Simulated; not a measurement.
**Debugging a calculation of Al3Cu**

Intended: Al3Cu, PBEsol, plane waves and PAW. The input:

```yaml
crystal:
  lattice:
    - [2.7784054294, 0.0, 0.0]
    - [0.0, 2.7784054294, 0.0]
    - [0.0, 0.0, 7.51340341]
  atoms:
    - { symbol: Al, position: [0.0, 0.0, 0.5] }
    - { symbol: Al, position: [0.5, 0.5, 0.22611551] }
    - { symbol: Al, position: [0.5, 0.5, 0.77388449] }
    - { symbol: Cu, position: [0.0, 0.0, 0.0] }
basis:
  ecutwfc: 420
kpoints:
  mp_grid: { grid: [16, 16, 6] }
hamiltonian:
  xc: pbesol
scf:
  occupations: { method: gaussian, width: 0.1 }
output:
  forces: true
  stress: true
  eigenvalues: true
magnetization:
  spin_orbit: true
```

Command:

```bash
dft run input.yaml --threads 1 --pin off --max-ram 2560MiB --backend cpu --events-out ev --progress --plain --runs-dir out
```

From the log:

```text
Error: inconsistent input (magnetization.spin_orbit, magnetization.noncollinear): true requires noncollinear: true — spin–orbit coupling acts on 2-spinor wavefunctions; set both flags
```

Problem. Why did this happen?

Solution. The fault is spin-orbit coupling without non-collinear spin. The coupling acts on two-component spinors. The cure is the spin-orbit key removed, as no coupling was intended (to keep it, non-collinear spin must be switched on).

Fix:

```diff
-magnetization:
-  spin_orbit: true
```

Result of the mended run: a pressure of 0.92 GPa, a largest force of 0.222 eV/Å.

The mended run took 14 s on 1 thread of Intel(R) Xeon(R) Platinum 8175M CPU @ 2.50GHz (Skylake/Cascade Lake), on a shared host, peak memory 0.5 GiB.